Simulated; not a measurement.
SiGe (F-43m) from a database structure at its r2SCAN geometry, run in a plane-wave code at 4 levels of theory. Non-magnetic throughout; all numbers are computed.

The LDA input:
```yaml
crystal:
  lattice:
    - [0.0, 2.7723359476, 2.7723359476]
    - [2.7723359476, 0.0, 2.7723359476]
    - [2.7723359476, 2.7723359476, 0.0]
  atoms:
    - { symbol: Si, position: [0.0, 0.0, 0.0] }
    - { symbol: Ge, position: [0.75, 0.75, 0.75] }
kpoints:
  mp_grid: { grid: [8, 8, 8] }
  band_path:
    path:
      - [0.0, 0.0, 0.0]
      - [-0.5, -0.5, 0.0]
      - [-0.375, -0.375, 0.25]
      - [-0.375, 0.0, 0.375]
      - [0.0, 0.0, 0.5]
      - [-0.5, -0.25, 0.25]
      - [0.0, 0.419271, 0.419271]
    npoints: 1
hamiltonian:
  xc: lda
scf:
  occupations: { method: fixed }
  n_extra_bands: 4
output:
  forces: true
  stress: true
  eigenvalues: true
```

Main results, then, where recorded, the levels near the gap in eV from the Fermi energy (columns number the bands from 0), one row a point of the path (Γ, X, U, K, L, W, Γ–X (0.84)):
```
Crystal: 2 atoms, lattice volume = 42.615 Å³
Symmetry: 24 space group operations
Space group: F-43m (ITA 216)
```
```
Basis set: ecut = 420 eV, 869 PW (Γ)
k-points: 29 of 512 (time reversal used)
SCF 1 converged in 6 iterations: F = -4824.331449 eV  dr2 = 1.29e-8
Free energy (F): -4824.331449 eV
Fermi energy:    7.235005 eV
--- Stress (GPa, compression-positive) ---
       -2.070726       0.000000       0.000000
        0.000000      -2.070726       0.000000
        0.000000       0.000000      -2.070726
  P = ⅓ Tr σ = -2.0707 GPa (-20.707 kbar)
```
```tsv
band_4	band_5	band_6	band_7	band_8	band_9	band_10	band_11
-24.430	-12.423	0.000	0.000	0.000	1.449	2.512	2.512
-24.425	-8.845	-7.938	-2.976	-2.976	0.522	0.823	9.525
-24.427	-9.021	-7.611	-4.347	-2.541	1.120	4.078	7.299
-24.427	-9.021	-7.611	-4.347	-2.541	1.120	4.078	7.299
-24.428	-10.256	-7.258	-1.311	-1.311	0.755	3.513	3.513
-24.427	-8.750	-7.769	-3.943	-3.863	4.341	4.346	4.511
-24.425	-9.615	-7.032	-2.869	-2.869	0.473	1.168	8.682
```

With LDA the valence top lies at Γ and the conduction bottom at Γ–X (0.84 of the way from Γ), 0.47 eV higher; the smallest vertical gap, at Γ, is 1.45 eV.

PBE+SOC. Against the first input these blocks differ (the band path and keys that only write files left aside):
```yaml
hamiltonian:
  xc: pbe
scf:
  occupations: { method: fermi_dirac, width: 0.02 }
  n_extra_bands: 8
magnetization:
  noncollinear: true
  spin_orbit: true
```

```
Basis set: ecut = 420 eV, 869 PW (Γ)
k-points: 29 of 512 (time reversal used)
SCF 1 converged in 7 iterations: F = -4930.830187 eV  dr2 = 4.41e-8
Free energy (F): -4930.830187 eV
Fermi energy:    7.799666 eV
--- Stress (GPa, compression-positive) ---
        2.308716       0.000000       0.000000
        0.000000       2.308716       0.000000
        0.000000       0.000000       2.308716
  P = ⅓ Tr σ = 2.3087 GPa (23.087 kbar)
```
```tsv
band_8	band_9	band_10	band_11	band_12	band_13	band_14	band_15	band_16	band_17	band_18	band_19	band_20	band_21	band_22	band_23
-24.390	-24.390	-12.711	-12.711	-0.436	-0.436	-0.258	-0.258	-0.258	-0.258	1.331	1.331	2.149	2.149	2.254	2.254
-24.385	-24.385	-9.089	-9.089	-8.266	-8.266	-3.329	-3.329	-3.261	-3.261	0.299	0.299	0.601	0.601	9.255	9.255
-24.386	-24.385	-9.280	-9.280	-7.936	-7.913	-4.668	-4.617	-2.860	-2.858	0.891	0.897	3.821	3.853	7.020	7.030
-24.386	-24.385	-9.280	-9.280	-7.936	-7.913	-4.668	-4.617	-2.860	-2.858	0.891	0.897	3.821	3.853	7.020	7.030
-24.384	-24.384	-10.537	-10.537	-7.549	-7.549	-1.686	-1.686	-1.577	-1.577	0.564	0.564	3.202	3.202	3.248	3.248
-24.386	-24.386	-8.995	-8.991	-8.116	-8.085	-4.290	-4.199	-4.160	-4.157	4.084	4.105	4.105	4.110	4.257	4.263
-24.385	-24.385	-9.889	-9.889	-7.328	-7.328	-3.222	-3.222	-3.153	-3.153	0.248	0.248	0.946	0.946	8.400	8.400
```

PBE+SOC gives an indirect gap of 0.51 eV, from Γ to Γ–X (0.84 of the way from Γ); the least direct gap is 1.59 eV at Γ. At this geometry PBE+SOC finds +2.31 GPa, compression counted positive: its own equilibrium volume is larger.

Question: In the first input these blocks are replaced (the band path and keys that only write files left aside):
```yaml
hamiltonian:
  xc: r2scan
```
What comes out?

Answer:
```
Basis set: ecut = 500 eV, 1067 PW (Γ)
k-points: 29 of 512 (time reversal used)
SCF 1 converged in 6 iterations: F = -4941.941326 eV  dr2 = 2.05e-9
Free energy (F): -4941.941326 eV
Fermi energy:    7.346081 eV
--- Stress (GPa, compression-positive) ---
        0.016052       0.000000       0.000000
        0.000000       0.016052       0.000000
        0.000000       0.000000       0.016052
  P = ⅓ Tr σ = 0.0161 GPa (0.161 kbar)
```
```tsv
band_4	band_5	band_6	band_7	band_8	band_9	band_10	band_11
-24.886	-12.948	0.000	0.000	0.000	2.154	2.722	2.722
-24.881	-9.124	-8.275	-3.136	-3.136	0.834	1.138	10.318
-24.883	-9.330	-7.913	-4.507	-2.679	1.449	4.505	7.849
-24.883	-9.330	-7.913	-4.507	-2.679	1.449	4.505	7.849
-24.885	-10.660	-7.520	-1.392	-1.392	1.197	3.798	3.798
-24.883	-9.024	-8.102	-4.091	-4.011	4.757	4.826	4.932
-24.881	-9.974	-7.278	-3.023	-3.023	0.773	1.503	9.368
```
With r2SCAN the valence top lies at Γ and the conduction bottom at Γ–X (0.84 of the way from Γ), 0.77 eV higher; the smallest vertical gap, at Γ, is 2.15 eV. The mean stress is close to zero (0.02 GPa).

Question: In the first input these blocks are replaced (the band path and keys that only write files left aside):
```yaml
kpoints:
  mp_grid: { grid: [4, 4, 4] }
hamiltonian:
  xc: hse06
scf:
  occupations: { method: fermi_dirac, width: 0.02 }
  n_extra_bands: 8
magnetization:
  noncollinear: true
  spin_orbit: true
output:
  eigenvalues: true
```
What comes out?

Answer:
```
Basis set: ecut = 420 eV, 869 PW (Γ)
k-points: 8 of 64 (time reversal used)
SCF 1 stopped early in 5 iterations: F = -4930.620295 eV  dr2 = 2.16e-5
Exchange kernel: α = 0.2500, screened, ω = 0.2079 Å⁻¹, Wigner–Seitz truncation, v(0) = 1023.9095 eV·Å³, q-mesh 4×4×4
SCF 2 stopped early in 6 iterations: F = -4931.219070 eV  dr2 = 4.69e-6
hybrid outer 1: dexx = +5.922e-3 eV, tail = 3.48e-5 eV
SCF 3 converged in 2 iterations: F = -4931.219261 eV  dr2 = 7.37e-8
hybrid outer 2: dexx = +2.731e-7 eV, tail = 1.65e-7 eV, Δε = 3.70e-3 eV
Free energy (F): -4931.219261 eV
Fermi energy:    7.785515 eV
```
```tsv
band_8	band_9	band_10	band_11	band_12	band_13	band_14	band_15	band_16	band_17	band_18	band_19	band_20	band_21	band_22	band_23
-27.747	-27.747	-14.291	-14.291	-0.758	-0.758	-0.569	-0.569	-0.569	-0.569	1.990	1.990	2.569	2.569	2.680	2.680
-27.743	-27.743	-10.197	-10.197	-9.395	-9.395	-3.922	-3.922	-3.847	-3.847	0.577	0.577	0.858	0.858	10.285	10.285
-27.744	-27.743	-10.432	-10.432	-9.004	-8.980	-5.348	-5.292	-3.400	-3.398	1.199	1.206	4.315	4.347	7.836	7.843
-27.744	-27.743	-10.432	-10.432	-9.004	-8.980	-5.348	-5.292	-3.400	-3.398	1.199	1.206	4.315	4.347	7.836	7.843
-27.742	-27.742	-11.861	-11.861	-8.564	-8.564	-2.117	-2.117	-1.999	-1.999	0.972	0.972	3.661	3.661	3.706	3.706
-27.744	-27.743	-10.088	-10.083	-9.230	-9.197	-4.931	-4.829	-4.786	-4.783	4.542	4.544	4.700	4.710	4.745	4.763
-27.743	-27.743	-11.135	-11.135	-8.297	-8.297	-3.801	-3.801	-3.725	-3.725	0.510	0.510	1.239	1.239	9.316	9.316
```
HSE06+SOC gives an indirect gap of 1.08 eV, from Γ to Γ–X (0.84 of the way from Γ); the least direct gap is 2.56 eV at Γ.

The hybrids run on coarser meshes, which limits their stresses and small splittings of levels.

Totals of different functionals, or with and without spin-orbit coupling, can't be compared.

Only the levels marked +SOC include spin-orbit coupling.

The meshes of the hybrids are coarse, so their gaps aren't converged to the digits shown.

Run times: 7 timed runs behind this (inputs of 2 atoms) took 2.1 s to 2.4 min of wall time each (median 6.1 s), on 2 threads of Arm Neoverse N1. Of these: LDA single point, 2.1 s; PBE band structure, 2.9 s; r2SCAN single point, 4.4 s; PBE relaxation, 6.1 s; r2SCAN relaxation, 12 s. Launch command: `dft run input.yaml --threads 2 --pin off --max-ram 2211MiB --backend cpu --events-out ev --progress --plain --runs-dir out`. This isn't a like-for-like benchmark. The hosts were shared, and the program was a development build.
